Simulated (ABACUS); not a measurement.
A run of ABACUS 3.10.1 is set up as follows.

INPUT

```
INPUT_PARAMETERS
suffix              SiC
calculation         nscf
basis_type          pw
pseudo_dir          ./
symmetry            -1
dft_functional      MGGA_X_TPSS+MGGA_C_TPSS
ecutwfc             95.0
pseudo_rcut         10
nspin               1
nbands              14
ks_solver           dav
smearing_method     fd
smearing_sigma      0.00367493
scf_thr             1e-08
scf_nmax            100
mixing_type         broyden
mixing_beta         0.7
mixing_tau          1
init_chg            file
pw_diag_thr         1e-07
out_band            1
kpar                4
```

The input STRU:

```
ATOMIC_SPECIES
Si 28.0850 Si_ONCV_PBE-1.2.upf
C 12.0110 C_ONCV_PBE-1.2.upf

LATTICE_CONSTANT
1.8897261246

LATTICE_VECTORS
0.0000000000 2.1790000000 2.1790000000
2.1790000000 0.0000000000 2.1790000000
2.1790000000 2.1790000000 0.0000000000

ATOMIC_POSITIONS
Direct

Si
0.0
1
0.0000000000 0.0000000000 0.0000000000 1 1 1

C
0.0
1
0.7500000000 0.7500000000 0.7500000000 1 1 1
```

File KPT:

```
K_POINTS
12
Line
0.00000000 0.00000000 0.00000000 10 // G
0.50000000 0.00000000 0.50000000 10 // X
0.50000000 0.25000000 0.75000000 10 // W
0.37500000 0.37500000 0.75000000 10 // K
0.00000000 0.00000000 0.00000000 10 // G
0.50000000 0.50000000 0.50000000 10 // L
0.62500000 0.25000000 0.62500000 10 // U
0.50000000 0.25000000 0.75000000 10 // W
0.50000000 0.50000000 0.50000000 10 // L
0.37500000 0.37500000 0.75000000 1 // K
0.62500000 0.25000000 0.62500000 10 // U
0.50000000 0.00000000 0.50000000 1 // X
```

Potentials or basis: SG15 ONCV 1.2 PBE, plane waves.

The run is started by

```bash
$ OMP_NUM_THREADS=1 mpirun -np 4 abacus > log
```

Question: What does it give for the band gap along the path?

Answer: 1.47 eV, indirect (least direct gap 4.62 eV).

Levels at the corners of the path, in eV from the Fermi level:
| point | band 1 | band 2 | band 3 | band 4 | band 5 | band 6 | band 7 | band 8 |
| --- | --- | --- | --- | --- | --- | --- | --- | --- |
| Γ | -16.36 | -0.74 | -0.74 | -0.74 | 5.76 | 7.08 | 7.08 | 7.08 |
| X | -11.33 | -8.53 | -3.88 | -3.88 | 0.74 | 3.85 | 13.85 | 13.85 |
| W | -11.10 | -7.72 | -5.72 | -5.39 | 4.56 | 9.21 | 9.22 | 9.22 |
| K | -11.33 | -7.99 | -6.27 | -3.29 | 2.53 | 7.30 | 11.62 | 12.15 |
| Γ | -16.36 | -0.74 | -0.74 | -0.74 | 5.76 | 7.08 | 7.08 | 7.08 |
| L | -12.77 | -9.30 | -1.76 | -1.76 | 5.01 | 6.93 | 6.93 | 9.43 |
| U | -11.33 | -7.99 | -6.27 | -3.29 | 2.53 | 7.30 | 11.62 | 12.15 |
| W | -11.10 | -7.72 | -5.72 | -5.39 | 4.56 | 9.21 | 9.22 | 9.22 |
| L | -12.77 | -9.30 | -1.76 | -1.76 | 5.01 | 6.93 | 6.93 | 9.43 |
| K | -11.33 | -7.99 | -6.27 | -3.29 | 2.53 | 7.30 | 11.62 | 12.15 |
| U | -11.33 | -7.99 | -6.27 | -3.29 | 2.53 | 7.30 | 11.62 | 12.15 |
| X | -11.33 | -8.53 | -3.88 | -3.88 | 0.74 | 3.85 | 13.85 | 13.85 |

Caveat: the density is read from an earlier self-consistent run, whose mesh may be coarse.

**Measured values to compare with.**

“Insight into the structural, elastic and electronic properties of a new orthorhombic 6O-SiC polytype”, 2020, pmc:7200658 quotes, for a bulk crystal of SiC: band gap 2.4 eV (indirect).

A measured gap of SiC is 2.4 eV (indirect; quoted in “Insight into the structural, elastic and electronic properties of a new orthorhombic 6O-SiC polytype”, 2020, pmc:7200658); the calculated 1.47 eV misses it by -0.93 eV. The value is that of TPSS, without temperature or zero-point motion.

Run time: the ABACUS run behind this (2 atoms in its input, one SCF iteration) took 41 s on 4 MPI ranks of Intel Xeon Platinum 8259CL (Skylake/Cascade Lake). The host was shared with other jobs, which can slow a run.
